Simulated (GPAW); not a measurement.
# AlN (P6_3mc) in GPAW: further runs

The runs below take AlN through band structure, equation of state, with SCAN, LDA.

All numbers are computed with GPAW 26.7.0; they aren't measurements. Logs are shortened: lines on timing, memory, paths and dates and some standing lists are left out, and cuts for length are marked. The log counts tension as positive stress, the text compression.

**Experimental background.**

From “Structural and optical properties of self-assembled AlN nanowires grown on SiO2/Si substrates by molecular beam epitaxy”, 2024, arxiv:2402.00216, for a bulk crystal of AlN at 0 K: band gap 6.0343 eV (an exciton energy, a little under the gap).

The runs below are set against these values where they give the same quantity.

## 1. The structure

The structure is hexagonal, space group P6_3mc (No. 186). The conventional cell has a = 3.113 Å, b = 3.113 Å, c = 4.981 Å, α = 90.00°, β = 90.00°, γ = 120.00°. Al (site symmetry 3m) is surrounded by 4 N at 1.89 Å. N (site symmetry 3m) has 4 Al at 1.89 Å as nearest neighbours.

## 2. Band structure, SCAN

run.py reads:

```python
from ase import Atoms
from ase.dft.bandgap import bandgap
from ase.io import write
from ase.units import GPa
from gpaw import GPAW, PW

atoms = Atoms(['Al', 'Al', 'N', 'N'],
              cell=[[3.113, 0.0, 0.0],
                    [-1.5565, 2.695937082, 0.0],
                    [0.0, 0.0, 4.981]],
              scaled_positions=[[0.6666666667, 0.3333333333, 0.5],
                                [0.3333333333, 0.6666666667, 0.0],
                                [0.6666666667, 0.3333333333, 0.88],
                                [0.3333333333, 0.6666666667, 0.38]],
              pbc=True)

calc = GPAW(mode=PW(800),
            xc='MGGA_X_SCAN+MGGA_C_SCAN',
            kpts={'size': (7, 7, 4), 'gamma': True},
            occupations={'name': 'fermi-dirac', 'width': 0.05},
            nbands=18,
            convergence={'density': 1e-05, 'energy': 1e-05},
            maxiter=150,
            txt='gpaw.txt')
atoms.calc = calc
energy = atoms.get_potential_energy()
forces = atoms.get_forces()
stress = atoms.get_stress()
calc.write('gs.gpw')
write('result.traj', atoms)
print(f'Energy: {energy:.6f} eV')
print('Forces (eV/A):')
print(forces.round(4))
print('Stress (GPa):', (stress / GPa).round(3))
print('Fermi level:', round(calc.get_fermi_level(), 4), 'eV')
print(f'Gap: {bandgap(calc)[0]:.4f} eV, direct: {bandgap(calc, direct=True)[0]:.4f} eV')

path = atoms.cell.bandpath('GMKGALHA,LM,KH', npoints=100, eps=1e-4)
bs_calc = calc.fixed_density(kpts=path, symmetry='off', nbands=29,
                             convergence={'bands': 'CBM+6.0', 'eigenstates': 1e-6}, txt='bands.txt')
bs = bs_calc.band_structure()
bs.write('bs.json')
print(f'Gap on the path: {bandgap(bs_calc)[0]:.4f} eV')
```

Potentials or basis: GPAW PAW data sets (gpaw-data 1.2.1), pw.

Command:

```console
$ OMP_NUM_THREADS=1 python run.py
```

gpaw.txt:

```text
__  _  _
 | _ |_)|_||  |
 |__||  | ||/\| - 26.7.0

Input parameters:
  mode=PW(ecut=800.0),
  convergence={'density': 1e-05, 'energy': 1e-05},
  kpts=MonkhorstPack(size=(7, 7, 4), gamma=True),
  maxiter=150,
  nbands=18,
  occupations=Occupations(name='fermi-dirac', width=0.05),
  xc=XC(name='MGGA_X_SCAN+MGGA_C_SCAN')

Diagonalizing LCAO Hamiltonian
Converting LCAO to pw mode

           N

           Al
        N

        Al

Atoms  # Å, Bohr magnetons
|   | symbol |         x |        y |        z |    initial magnetic moments |
|---|--------|-----------|----------|----------|-----------------------------|
| 0 |     Al |  1.556500 | 0.898646 | 2.490500 | ( 0.0000,  0.0000,  0.0000) |
| 1 |     Al | -0.000000 | 1.797291 | 0.000000 | ( 0.0000,  0.0000,  0.0000) |
| 2 |      N |  1.556500 | 0.898646 | 4.383280 | ( 0.0000,  0.0000,  0.0000) |
| 3 |      N | -0.000000 | 1.797291 | 1.892780 | ( 0.0000,  0.0000,  0.0000) |

Unit cell  # Å
| periodic |         x |        y |        z |  lengths |     angles |
|----------|-----------|----------|----------|----------|------------|
|      yes |  3.113000 | 0.000000 | 0.000000 | 3.113000 |  90.000000 |
|      yes | -1.556500 | 2.695937 | 0.000000 | 3.113000 |  90.000000 |
|      yes |  0.000000 | 0.000000 | 4.981000 | 4.981000 | 120.000000 |

Number of symmetries: 6
Symmetry operations  # r_c * U_cc + t_c -> r_c
|   | kind |            matrix            |
|---|------|------------------------------|
| 0 |  σ   |  1, 1, 0,  0,-1, 0,  0, 0, 1 |
| 1 |  E   |  1, 0, 0,  0, 1, 0,  0, 0, 1 |
| 2 |  C3  |  0, 1, 0, -1,-1, 0,  0, 0, 1 |
| 3 |  σ   |  0,-1, 0, -1, 0, 0,  0, 0, 1 |
| 4 |  σ   | -1, 0, 0,  1, 1, 0,  0, 0, 1 |
| 5 |  C3  | -1,-1, 0,  1, 0, 0,  0, 0, 1 |

BZ-sampling:
  Number of BZ points: 196
  Number of IBZ points: 28

  Monkhorst-Pack size: [7, 7, 4]
  Monkhorst-Pack shift: [0.0, 0.0, 0.125]

K-points  # in reciprocal-cell coordinates
|     |                                coordinates |     weight |
|-----|--------------------------------------------|------------|
|   0 | (  0.00000000,   0.00000000,   0.00000000) | 0.00510204 |
|   1 | (  0.00000000,   0.00000000,   0.25000000) | 0.01020408 |
|   2 | (  0.00000000,   0.00000000,   0.50000000) | 0.00510204 |
|   3 | (  0.14285714,   0.00000000,  -0.25000000) | 0.03061224 |
|   4 | (  0.14285714,   0.00000000,   0.00000000) | 0.03061224 |
|   5 | (  0.14285714,   0.00000000,   0.25000000) | 0.03061224 |
|   6 | (  0.14285714,   0.00000000,   0.50000000) | 0.03061224 |
|   7 | (  0.28571429,  -0.14285714,   0.00000000) | 0.03061224 |
|   8 | (  0.28571429,  -0.14285714,   0.25000000) | 0.06122449 |
|   9 | (  0.28571429,  -0.14285714,   0.50000000) | 0.03061224 |
| ... |                                            |            |
|  27 | (  0.42857143,   0.42857143,   0.50000000) | 0.03061224 |

Plane wave coefficients: 2177
Cutoff: 800.0 eV

Spin-components: 1 (collinear spins)
Bands:           18
Projectors:      20
Spin-degeneracy: 2
Datatype:        complex128

Parallelization:
  kpt:    1
  domain: 1
  band:   1

Density:
  Valence electrons: 16.0
  Components: 1
  Grid points: [21 21 35]
  Charge: 0.0  # |e|

Potential:
  Grid points: [21 21 35]

species:
  Al:
    name:    Aluminium
    Z:       13.0
    valence: 3
    core:    10
    charge:  0.0  # [|e|]
    compensation charges:
      type: gauss
      rc: 0.34  # [Å]
      lmax: 2
    cutoffs:
      filter: 1.91  # [Å]
      core: 2.36  # [Å]
    projectors
    | kind |    occ | energy [eV] | rcut [Å] |
    |------|--------|-------------|----------|
    |   3s |  2.000 |      -7.753 |    1.085 |
    |   3p |  1.000 |      -2.712 |    1.085 |
    |    s |        |      19.459 |    1.085 |
    |    p |        |      24.499 |    1.085 |
    |    d |        |       0.000 |    1.085 |

    Using partial waves for Al as LCAO basis

  N:
    name:    Nitrogen
    Z:       7.0
    valence: 5
    core:    2
    charge:  0.0  # [|e|]
    compensation charges:
      type: gauss
      rc: 0.18  # [Å]
      lmax: 2
    cutoffs:
      filter: 1.11  # [Å]
      core: 0.96  # [Å]
    projectors
    | kind |    occ | energy [eV] | rcut [Å] |
    |------|--------|-------------|----------|
    |   2s |  2.000 |     -18.583 |    0.603 |
    |   2p |  3.000 |      -7.089 |    0.529 |
    |    s |        |       8.629 |    0.603 |
    |    p |        |      20.123 |    0.529 |
    |    d |        |       0.000 |    0.577 |

    Using partial waves for N as LCAO basis

Reference energy: -16170.289538  # eV

eigensolver:
  PPCG
  Converge bands: occupied
  niter=2

density mixing:
  MSR1-Mixer
  Pratt-step length: 0.05
  Maximum mixing coefficient: 0.75
  Old densities: 10
  SVD Regularization: 0.005
  Good broyden scale: 1.0
  Trust region scale: 1.0
  Backstep threshold: 4.0
  History deletion threshold: 6.0
  Fourier metric: weight=20.0, sigma=0.015

occupation numbers:
  Fermi-Dirac:
    width: 0.0500  # eV

poisson solver:
  ecut: 6400.0  # eV

xc functional:
  name: MGGA_X_SCAN+MGGA_C_SCAN with 2 nearest neighbor stencil

convergence criteria:
- Maximum integral of absolute [dens]ity change: 1e-05 electrons / valence electron
- Maximum [total energy] change in last 3 cyles: 1e-05 eV / valence electron
- Maximum integral of absolute [eigenst]ate change: 4e-08 eV^2 / valence electron
maximum number of iterations: 150

SCF iterations
|iter     | |      energy | eigst |  dens |
|---------|-|-------------|-------|-------|
|iter:   1| |  -49.165710 | -0.23 |       |
|iter:   2| |  -42.427953 | -1.19 | -0.56 |
|iter:   3| |  -40.280924 | -0.86 | -0.62 |
|iter:   4| |  -40.554095 | -1.27 | -1.02 |
|iter:   5| |  -40.632901 | -2.46 | -1.50 |
|iter:   6| |  -40.632952 | -3.95 | -2.39 |
|iter:   7| |  -40.632960c| -5.11 | -2.95 |
|iter:   8| |  -40.632960c| -7.04 | -3.78 |
|iter:   9| |  -40.632960c| -8.30c| -4.57 |
|iter:  10| |  -40.632960c| -7.69c| -4.91 |
|iter:  11| |  -40.632960c| -8.76c| -5.53c|

Converged in 11 steps
Energy contributions relative to reference atoms: (reference = -16170.289538)

Energy contributions:
  Kinetic:          28.668410
  Coulomb:         -23.682849
  Zero:              0.099895
  External:          0.000000
  Xc:              -45.718416
  Entropy:          -0.000000
  Spinorbit:         0.000000
  ----------------------------
  Free energy:     -40.632960
  Extrapolated:    -40.632960

dipole moment: (-0.000040, 0.000022, -6.881791)  # |e|*Ang

Fermi level: 6.847
Eigenvalues  # (at kpt = [0.000, 0.000, 0.000])
| band index |      eig [eV] | occ [0-2] |
|------------|---------------|-----------|
|          0 |       -10.143 |     2.000 |
|          1 |        -8.037 |     2.000 |
|          2 |        -0.188 |     2.000 |
|          3 |         4.988 |     2.000 |
|          4 |         4.988 |     2.000 |
|          5 |         5.662 |     2.000 |
[... 8 lines left out ...]
|         14 |        19.965 |     0.000 |
|         15 |        19.965 |     0.000 |
|        ... |               |           |
|         17 |        21.766 |     0.000 |

Gap: 4.902 eV
Transition (v -> c):
  (s=0, k=0, n=7, [0.00, 0.00, 0.00]) -> (s=0, k=0, n=8, [0.00, 0.00, 0.00])
No difference between direct/indirect transitions

Forces  # eV/Ang
|        x |        y |        z |
|----------|----------|----------|
|  0.00000 |  0.00000 | -0.10228 |  # Al   0
| -0.00000 | -0.00000 | -0.10285 |  # Al   1
| -0.00000 |  0.00000 |  0.17902 |  # N    2
|  0.00000 |  0.00000 |  0.19434 |  # N    3

Stress tensor  # eV/Ang^3
|        x |         y |         z |
|----------|-----------|-----------|
| 0.012106 |  0.000000 |  0.000000 |
| 0.000000 |  0.012106 | -0.000000 |
| 0.000000 | -0.000000 |  0.000600 |

# Writing to gs.gpw (mode='')
```

Wall time 3.9 min (1 thread of Arm Neoverse V1, shared host); peak memory 0.39 GiB.

What came out:

| Property | Result |
| --- | --- |
| Free energy | -40.6330 eV |
| Pressure | -1.3 GPa |
| Band gap on the k mesh | 4.90 eV, direct |
| Band gap along the path | 4.90 eV, direct |

Stress tensor (GPa, compression positive):
```
-1.94  0.00  0.00
 0.00 -1.94  0.00
 0.00  0.00 -0.10
```

Levels at the corners of the path, in eV from the valence-band top:
| point | band 6 | band 7 | band 8 | band 9 | band 10 | band 11 |
| --- | --- | --- | --- | --- | --- | --- |
| Γ | -0.19 | -0.19 | 0.00 | 4.90 | 7.49 | 11.58 |
| M | -2.13 | -1.77 | -0.69 | 6.46 | 6.54 | 9.04 |
| K | -2.48 | -2.41 | -2.40 | 5.70 | 9.14 | 10.58 |
| Γ | -0.19 | -0.19 | 0.00 | 4.90 | 7.49 | 11.58 |
| A | -0.54 | -0.54 | -0.54 | 7.22 | 7.22 | 11.29 |
| L | -1.48 | -1.38 | -1.38 | 6.00 | 6.00 | 10.14 |
| H | -3.89 | -0.81 | -0.81 | 8.15 | 8.15 | 8.65 |
| A | -0.54 | -0.54 | -0.54 | 7.22 | 7.22 | 11.29 |
| L | -1.48 | -1.38 | -1.38 | 6.00 | 6.00 | 10.14 |
| M | -2.13 | -1.77 | -0.69 | 6.46 | 6.54 | 9.04 |
| K | -2.48 | -2.41 | -2.40 | 5.70 | 9.14 | 10.58 |
| H | -3.89 | -0.81 | -0.81 | 8.15 | 8.15 | 8.65 |

Caveat: the forces don't sum to zero, a sign of grid noise; the PAW data sets were made with another functional, which shifts forces and pressure a little.

## 3. Equation of state, LDA

run.py reads:

```python
from ase import Atoms
from ase.eos import EquationOfState
from ase.io import Trajectory
from ase.units import GPa
from gpaw import GPAW, PW

atoms = Atoms(['Al', 'Al', 'N', 'N'],
              cell=[[3.113, 0.0, 0.0],
                    [-1.5565, 2.695937082, 0.0],
                    [0.0, 0.0, 4.981]],
              scaled_positions=[[0.6666666667, 0.3333333333, 0.5],
                                [0.3333333333, 0.6666666667, 0.0],
                                [0.6666666667, 0.3333333333, 0.88],
                                [0.3333333333, 0.6666666667, 0.38]],
              pbc=True)

traj = Trajectory('eos.traj', 'w')
volumes, energies = [], []
for x in [0.94, 0.96, 0.98, 1.0, 1.02, 1.04, 1.06]:
    a = atoms.copy()
    a.set_cell(atoms.cell * x**(1 / 3), scale_atoms=True)
    calc = GPAW(mode=PW(1600),
                xc='LDA',
                kpts={'size': (7, 7, 4), 'gamma': True},
                occupations={'name': 'fermi-dirac', 'width': 0.05},
                setups='hgh',
                nbands=-10,
                convergence={'density': 1e-05, 'energy': 1e-05},
                maxiter=150,
                txt=f'eos-{x:.2f}.txt')
    a.calc = calc
    energies.append(a.get_potential_energy(force_consistent=True))
    volumes.append(a.get_volume())
    p = -a.get_stress()[:3].mean() / GPa
    calc.write(f'eos-{x:.2f}.gpw')
    traj.write(a)
    print(f'{x:.2f} {volumes[-1]:10.4f} A^3 {energies[-1]:14.6f} eV {p:9.3f} GPa', flush=True)

v0, e0, B = EquationOfState(volumes, energies, eos='birchmurnaghan').fit()
print(f'V0 = {v0:.4f} A^3, E0 = {e0:.6f} eV, B0 = {B / GPa:.2f} GPa')
```

Potentials or basis: HGH pseudopotentials, pw.

Command:

```console
$ OMP_NUM_THREADS=1 python run.py
```

Wall time 4.7 min (1 thread of Arm Neoverse V2, shared host); peak memory 0.44 GiB.

The run converged. Its results:

```
Equilibrium volume                        : 10.07 Å³/atom (rough: see the caveat)
Bulk modulus at fixed shape and positions : 204 GPa (rough)
```

Energy against volume, from the lowest point:
```csv
volume (Å³/atom),energy (meV/atom)
9.824,3.83
10.033,0.00
10.242,1.55
10.451,8.49
10.660,19.91
10.869,35.46
11.078,54.92
```

Caveat: the cell was scaled at fixed shape and fractional positions, which overstates the stiffness of a crystal with free parameters, most of all of layers and chains; HGH potentials are hard and often keep d shells in the core, so these values are rough.

## 4. Band structure, LDA

run.py reads:

```python
from ase.dft.bandgap import bandgap
from ase.io import write
from ase.spacegroup import crystal
from ase.units import GPa
from gpaw import GPAW, PW

# Al 2b
# N 2b
atoms = crystal(['Al', 'N'],
                basis=[[0.6666666667, 0.3333333333, 0.5],
                       [0.6666666667, 0.3333333333, 0.88]],
                spacegroup=186, setting=1,  # P6_3mc
                cellpar=[3.113, 3.113, 4.981, 90.0, 90.0, 120.0],
                primitive_cell=True)

calc = GPAW(mode=PW(800),
            xc='LDA',
            kpts={'size': (7, 7, 4), 'gamma': True},
            occupations={'name': 'fermi-dirac', 'width': 0.05},
            nbands=18,
            convergence={'density': 1e-05, 'energy': 1e-05},
            maxiter=150,
            txt='gpaw.txt')
atoms.calc = calc
energy = atoms.get_potential_energy()
forces = atoms.get_forces()
stress = atoms.get_stress()
calc.write('gs.gpw')
write('result.traj', atoms)
print(f'Energy: {energy:.6f} eV')
print('Forces (eV/A):')
print(forces.round(4))
print('Stress (GPa):', (stress / GPa).round(3))
print('Fermi level:', round(calc.get_fermi_level(), 4), 'eV')
print(f'Gap: {bandgap(calc)[0]:.4f} eV, direct: {bandgap(calc, direct=True)[0]:.4f} eV')

path = atoms.cell.bandpath('GMKGALHA,LM,KH', npoints=100, eps=1e-4)
bs_calc = calc.fixed_density(kpts=path, symmetry='off', nbands=29,
                             convergence={'bands': 'CBM+6.0', 'eigenstates': 1e-6}, txt='bands.txt')
bs = bs_calc.band_structure()
bs.write('bs.json')
print(f'Gap on the path: {bandgap(bs_calc)[0]:.4f} eV')
```

Potentials or basis: the program's PAW data sets (release 1.2.1) made for this functional, pw.

Command:

```console
$ OMP_NUM_THREADS=1 python run.py
```

It took 74 s on 1 thread of Arm Neoverse V1, shared host; peak memory 0.35 GiB.

Results (log left out):

* Free energy: -32.8602 eV
* Pressure: -3.9 GPa
* Largest force: 0.120 eV/Å
* Band gap on the k mesh: 4.28 eV, direct
* Band gap along the path: 4.28 eV, direct

Forces on the atoms (eV/Å):
```
Al   0.000  0.000 -0.120
Al   0.000  0.000 -0.120
N    0.000  0.000  0.120
N    0.000  0.000  0.120
```

Stress tensor (GPa, compression positive):
```
-4.50  0.00  0.00
 0.00 -4.50  0.00
 0.00  0.00 -2.80
```

Levels at the corners of the path, in eV from the valence-band top:
| point | band 4 | band 5 | band 6 | band 7 | band 8 | band 9 | band 10 | band 11 | band 12 |
| --- | --- | --- | --- | --- | --- | --- | --- | --- | --- |
| Γ | -0.84 | -0.84 | -0.18 | -0.18 | 0.00 | 4.28 | 6.57 | 10.50 | 10.98 |
| M | -4.16 | -3.36 | -2.08 | -1.79 | -0.66 | 5.68 | 5.70 | 8.13 | 10.18 |
| K | -3.79 | -3.79 | -2.44 | -2.40 | -2.40 | 4.92 | 8.25 | 9.59 | 9.59 |
| Γ | -0.84 | -0.84 | -0.18 | -0.18 | 0.00 | 4.28 | 6.57 | 10.50 | 10.98 |
| A | -3.32 | -0.52 | -0.52 | -0.52 | -0.52 | 6.45 | 6.45 | 10.19 | 10.19 |
| L | -5.63 | -1.45 | -1.45 | -1.36 | -1.36 | 5.22 | 5.22 | 9.12 | 9.12 |
| H | -4.86 | -3.87 | -3.87 | -0.79 | -0.79 | 7.31 | 7.31 | 7.76 | 7.76 |
| A | -3.32 | -0.52 | -0.52 | -0.52 | -0.52 | 6.45 | 6.45 | 10.19 | 10.19 |
| L | -5.63 | -1.45 | -1.45 | -1.36 | -1.36 | 5.22 | 5.22 | 9.12 | 9.12 |
| M | -4.16 | -3.36 | -2.08 | -1.79 | -0.66 | 5.68 | 5.70 | 8.13 | 10.18 |
| K | -3.79 | -3.79 | -2.44 | -2.40 | -2.40 | 4.92 | 8.25 | 9.59 | 9.59 |
| H | -4.86 | -3.87 | -3.87 | -0.79 | -0.79 | 7.31 | 7.31 | 7.76 | 7.76 |

## 5. Against experiment

Step 2. A measured gap of AlN is 6.0343 eV (an exciton energy, a little under the gap; 0 K; quoted in “Structural and optical properties of self-assembled AlN nanowires grown on SiO2/Si substrates by molecular beam epitaxy”, 2024, arxiv:2402.00216); the calculated 4.90 eV misses it by -1.13 eV. 2 values of this kind are on record (6.034 to 6.0343 eV); this one was drawn at random. The value is that of SCAN, without temperature or zero-point motion.

Step 4. Measured gap of AlN: 6.0343 eV (an exciton energy, a little under the gap; 0 K; quoted in “Structural and optical properties of self-assembled AlN nanowires grown on SiO2/Si substrates by molecular beam epitaxy”, 2024, arxiv:2402.00216). This calculation gives 4.28 eV (-1.76 eV). 2 values of this kind are on record (6.034 to 6.0343 eV); this one was drawn at random. The value is that of LDA, without temperature or zero-point motion. Semilocal functionals fall short of measured gaps as a rule.
